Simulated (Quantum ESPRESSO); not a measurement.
A run of Quantum ESPRESSO 7.5 is set up as follows.

Contents of pw.in:

```
&CONTROL
  calculation = 'scf'
  prefix = 'pwscf'
  outdir = './tmp'
  pseudo_dir = './pseudo'
  tprnfor = .true.
  tstress = .true.
  disk_io = 'nowf'
/
&SYSTEM
  ibrav = 0
  nat = 7
  ntyp = 2
  ecutwfc = 56
  ecutrho = 448
  nbnd = 38
  occupations = 'smearing'
  smearing = 'fd'
  degauss = 0.00367493
/
&ELECTRONS
  conv_thr = 1.4d-09
  electron_maxstep = 120
  mixing_beta = 0.5
/
ATOMIC_SPECIES
Ta   180.9479 ta_pbesol_v1.uspp.F.UPF
O     15.9990 o_pbesol_v1.2.uspp.F.UPF
CELL_PARAMETERS angstrom
   3.6770000000    0.0000000000    0.0000000000
   0.0000000000    3.8970000000    0.0000000000
   0.0000000000    0.0000000000    6.2170000000
ATOMIC_POSITIONS crystal
Ta     0.0000000000    0.0000000000    0.0000000000
Ta     0.5000000000    0.0000000000    0.5000000000
O      0.0000000000    0.5000000000    0.0000000000
O      0.5000000000    0.0000000000    0.0000000000
O      0.5000000000    0.5000000000    0.5000000000
O      0.0000000000    0.0000000000    0.6810000000
O      0.0000000000    0.0000000000    0.3190000000
K_POINTS automatic
7 7 5 0 0 0
```

Potentials or basis: GBRV 1.5 PBEsol.

The run is started by

```bash
$ OMP_NUM_THREADS=1 mpirun -n 2 pw.x -nk 2 -in pw.in > pw.out
```

(1) Predict the pressure.

(2) Estimate the largest force.

(3) What does it give for the band gap on the k mesh?

Answers

(1) 3.4 GPa.

(2) 0.860 eV/Å.

(3) 0.33 eV, indirect (least direct gap 0.49 eV).

Caveat: spin-orbit coupling is left out, which moves the levels of the heavy elements; an odd mesh through Γ misses points on the zone boundary, where band edges often lie.

Cost: the PBEsol single point behind this (7 atoms in its input) took 62 s of wall time on 2 MPI ranks of Intel Xeon 6975P-C (Granite Rapids). The host was shared, so the time is rough.
